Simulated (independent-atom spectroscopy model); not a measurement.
# Data sheet for LiAl₃ from an independent-atom model

Density 2.286 g/cm³ (from a DFT-relaxed cell); formula mass 87.8 g/mol; mass fractions Li 7.9 %, Al 92.1 %.

**Ion backscattering.** Calculated for a thin film: kinematic factor at the mean atomic weight, Rutherford cross section in the laboratory frame with L'Ecuyer screening, area = atoms × cross section. Energy loss, isotope splitting and nuclear resonances are left out, resolution is ideal, and atoms about as light as the ion give no peak.

Conditions: 2 MeV ⁴He ions, scattering angle 160°.

```csv
energy (keV),assignment,relative intensity,kinematic factor,cross section (b/sr)
155,Li,0.86,0.0773,0.00575
1120,Al,100.0,0.5600,0.223
```

**Neutron scattering length density.** Calculated from tabulated bound coherent scattering lengths (real part) and cross sections, with absorption scaled as 1/v; nuclear scattering only.

Wavelength 4.75 Å.

| Item | Value |
| --- | --- |
| Scattering length density | 1.32 × 10⁻⁶ Å⁻² |
| Critical q | 0.00816 Å⁻¹ |
| Absorption coefficient | 2.95 cm⁻¹ |
| Incoherent coefficient | 0.0148 cm⁻¹ |
| N × coherent cross section (no crystal structure) | 0.0774 cm⁻¹ |
| 1/e length, absorption and incoherent | 3.38 mm |
| X-ray scattering length density at Cu Kα (rₑNΣf₁, Henke) | 18.8 × 10⁻⁶ Å⁻² |
